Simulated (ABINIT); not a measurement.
Crystal: TePt.

```xyz
4
Lattice="1.9816 1.1441 6.6610 -1.9816 1.1441 6.6610 0.0000 -2.2881 6.6610" Properties=species:S:1:pos:R:3 pbc="T T T"
Pt    0.0000    0.0000    2.5911
Pt    0.0000    0.0000   17.3920
Te    0.0000    0.0000    8.0332
Te    0.0000    0.0000   11.9499
```

* Program: ABINIT 10.8.3 (patched build)
* Task: single point
* Functional: PBE
* Potentials or basis: JTH PAW PBE v2.0
* Cutoff: 435 eV
* k mesh: 8 × 8 × 8
* Occupations: fermi-dirac, width 0.05 eV
* Spin: no spin polarisation

On this cell: pressure 6.6 GPa; largest force 0.641 eV/Å; band gap on the k mesh none (metal or under the smearing width).

The same run follows on a disturbed copy (atoms moved at random, drawn with an rms of 0.05 Å):

```
Pt Te
1.0
     1.98157    1.14406    6.66103
    -1.98157    1.14406    6.66103
     0.00000   -2.28812    6.66103
Pt Te
2 2
Cartesian
  -0.0211 0.0222 2.5663
  -0.0538 0.0106 17.4149
  0.0135 -0.0003 8.0384
  -0.0035 -0.0112 11.9243
```

Q: What changes?

A: The energy (extrapolated to zero smearing) moves by +20.0 meV/atom; pressure 7.7 GPa; largest force 1.196 eV/Å; band gap on the k mesh none (metal or under the smearing width).

Forces in eV/Å, atoms in the order of the input:
```
Pt   0.156 -0.264  0.788
Pt   0.683 -0.185 -0.938
Te  -0.320  0.199 -0.898
Te  -0.519  0.249  1.048
```

Stress tensor (GPa, compression positive):
```
 8.75 -0.12  0.01
-0.12  8.44  0.25
 0.01  0.25  5.95
```

Caveats: the atomic spheres overlap (some runs).

Timing: of two timed runs behind this (PBE single point; inputs of 4 atoms), the shorter needed 4.2 min of wall time and the longer 19 min, on one thread of Arm Neoverse V1. Launch command: `abinit run.abi > log 2>&1`. The hosts were shared with other jobs, which can slow a run.
